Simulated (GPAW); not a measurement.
TiAu:

```
Au Ti
1.0
     2.98648    0.00000    0.00000
    -1.49324    2.58636    0.00000
     0.00000    0.00000    4.55402
Au Ti
1 1
Direct
  0.33333 0.66667 0.50000
  0.00000 0.00000 0.00000
```

Measurements of this composition are mostly on another form, of space group No. 51.

```yaml
Program: GPAW 26.7.0
Task: single point
Functional: PBE
Potentials_or_basis: GPAW PAW data sets (gpaw-data 1.2.1)
Cutoff: 600 eV
Basis: pw
k_mesh: 10 × 10 × 6
Occupations: fermi-dirac, width 0.05 eV
Spin: no spin polarisation
```

On this cell: pressure -0.7 GPa; largest force under 0.003 eV/Å; band gap on the k mesh none (metal or under the smearing width).

The same run follows on a disturbed copy (atoms moved at random, drawn with an rms of 0.05 Å):

```
CELL_PARAMETERS angstrom
2.98648 0.00000 0.00000
-1.49324 2.58636 0.00000
0.00000 0.00000 4.55402
ATOMIC_POSITIONS crystal
Au 0.32064 0.65722 0.50385
Ti 0.01452 0.01342 0.99395
```

**Question.** What does the disturbed cell give?

**Answer.** The energy (extrapolated to zero smearing) moves by +6.3 meV/atom; pressure -0.4 GPa; largest force 0.315 eV/Å; band gap on the k mesh none (metal or under the smearing width).

Forces in eV/Å, atoms in the order of the input:
```
Au   0.094  0.134 -0.270
Ti  -0.094 -0.134  0.270
```

Stress tensor (GPa, compression positive):
```
-1.24 -0.69 -0.07
-0.69  0.43 -0.13
-0.07 -0.13 -0.47
```

Caveats: with these Cu and Au data sets, volumes or pressures lay over 1.5 % or 2 GPa off other programs in two to four cells of ten.

Run times: of two timed runs behind this (PBE single point; inputs of 2 atoms), the shorter took 33 s of wall time and the longer 2.8 min, on one thread of Arm Neoverse V2. The hosts were shared, so the times are rough.
